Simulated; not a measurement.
Input, command and steps of a relaxation.

```yaml
crystal:
  lattice:
    - [5.649447346, 0.0, 0.0]
    - [0.0, 5.649447346, 0.0]
    - [0.0, 0.0, 5.649447346]
  atoms:
    - { symbol: Nb, position: [0.0, 0.0, 0.0] }
    - { symbol: Cu, position: [0.5, 0.0, 0.0] }
    - { symbol: Cu, position: [0.0, 0.5, 0.0] }
    - { symbol: Cu, position: [0.0, 0.0, 0.5] }
    - { symbol: S, position: [0.2393425244, 0.2393425244, 0.2393425244] }
    - { symbol: S, position: [0.2393425244, 0.7606574756, 0.7606574756] }
    - { symbol: S, position: [0.7606574756, 0.7606574756, 0.2393425244] }
    - { symbol: S, position: [0.7606574756, 0.2393425244, 0.7606574756] }
basis:
  ecutwfc: 420
kpoints:
  mp_grid: { grid: [6, 6, 6] }
hamiltonian:
  xc: pbe
scf:
  occupations: { method: gaussian, width: 0.02 }
output:
  forces: true
  stress: true
  eigenvalues: true
relax:
  adjacent_minimum: "off"
  f_tol: 0.01
  max_steps: 30
```

```bash
dft run input.yaml --threads 2 --pin off --max-ram 5120MiB --backend cpu --events-out ev --progress --plain --runs-dir out
```

Method: DFT PBE, scalar-relativistic, plane waves, PAW.

The volume is held at 1.06 times that of the relaxed cell.

Of 3 frames 3 are shown, positions in Å and forces in eV/Å; the SCF threshold varies from step to step.

```xyz
8
Lattice="5.6494 0.0000 0.0000 0.0000 5.6494 0.0000 0.0000 0.0000 5.6494" Properties=species:S:1:pos:R:3:forces:R:3 pbc="T T T" step=1 free_energy_over_end_meV_per_atom=2.28
Nb    0.0000    0.0000    0.0000    0.0000    0.0000    0.0000
Cu    2.8247    0.0000    0.0000    0.0000    0.0000    0.0000
Cu    0.0000    2.8247    0.0000    0.0000    0.0000    0.0000
Cu    0.0000    0.0000    2.8247    0.0000    0.0000    0.0000
S     1.3522    1.3522    1.3522   -0.2330   -0.2330   -0.2330
S     1.3522    4.2973    4.2973   -0.2330    0.2330    0.2330
S     4.2973    4.2973    1.3522    0.2330    0.2330   -0.2330
S     4.2973    1.3522    4.2973    0.2330   -0.2330    0.2330
8
Lattice="5.6494 0.0000 0.0000 0.0000 5.6494 0.0000 0.0000 0.0000 5.6494" Properties=species:S:1:pos:R:3:forces:R:3 pbc="T T T" step=2 free_energy_over_end_meV_per_atom=0.04
Nb    0.0000    0.0000    0.0000    0.0000    0.0000    0.0000
Cu    2.8247    0.0000    0.0000    0.0000    0.0000    0.0000
Cu    0.0000    2.8247    0.0000    0.0000    0.0000    0.0000
Cu    0.0000    0.0000    2.8247    0.0000    0.0000    0.0000
S     1.3376    1.3376    1.3376    0.0323    0.0323    0.0323
S     1.3376    4.3119    4.3119    0.0323   -0.0323   -0.0323
S     4.3119    4.3119    1.3376   -0.0323   -0.0323    0.0323
S     4.3119    1.3376    4.3119   -0.0323    0.0323   -0.0323
8
Lattice="5.6494 0.0000 0.0000 0.0000 5.6494 0.0000 0.0000 0.0000 5.6494" Properties=species:S:1:pos:R:3:forces:R:3 pbc="T T T" step=3 free_energy_over_end_meV_per_atom=0.00
Nb    0.0000    0.0000    0.0000    0.0000    0.0000    0.0000
Cu    2.8247    0.0000    0.0000    0.0000    0.0000    0.0000
Cu    0.0000    2.8247    0.0000    0.0000    0.0000    0.0000
Cu    0.0000    0.0000    2.8247    0.0000    0.0000    0.0000
S     1.3393    1.3393    1.3393   -0.0002   -0.0002   -0.0002
S     1.3393    4.3102    4.3102   -0.0002    0.0002    0.0002
S     4.3102    4.3102    1.3393    0.0002    0.0002   -0.0002
S     4.3102    1.3393    4.3102    0.0002   -0.0002    0.0002
```

The run took 32 s on 2 threads of Arm Neoverse V1, with other jobs on the host, peak memory 0.47 GiB.